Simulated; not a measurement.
Here is a calculation.

File input.yaml:

```yaml
crystal:
  lattice:
    - [0.0, 3.3052, 3.3052]
    - [3.3052, 0.0, 3.3052]
    - [3.3052, 3.3052, 0.0]
  atoms:
    - { symbol: Sn, position: [0.497996, 0.497181, 0.488056] }
    - { symbol: Ti, position: [0.002552, 0.003416, 0.005259] }
    - { symbol: Ti, position: [0.266022, 0.250992, 0.236789] }
    - { symbol: Ti, position: [0.758078, 0.744154, 0.744399] }
hamiltonian:
  xc: pbesol
  pseudopotentials: { kind: paw }
kpoints:
  mp_grid: { grid: [7, 7, 7] }
scf:
  occupations: { method: fermi_dirac, width: 0.05 }
output:
  forces: true
  stress: true
  eigenvalues: true
```

Potentials or basis: built-in PAW.

The run is started by

```bash
$ dft run input.yaml --threads 2 --pin off --max-ram 5632MiB --backend cpu --events-out ev --progress --plain --runs-dir out
```

Question: What does it give for the pressure?

Answer: -5.0 GPa.

Question: What does it give for the largest force?

Answer: 0.621 eV/Å.

Forces in eV/Å, atoms in the order of the input:
```
Sn   0.112  0.465  0.397
Ti  -0.251 -0.062  0.046
Ti   0.047 -0.213 -0.338
Ti   0.092 -0.190 -0.105
```

Caveat: the PAW data sets come from PBE, with cores solved anew for the run's functional, which leaves a small shift of forces and pressure.
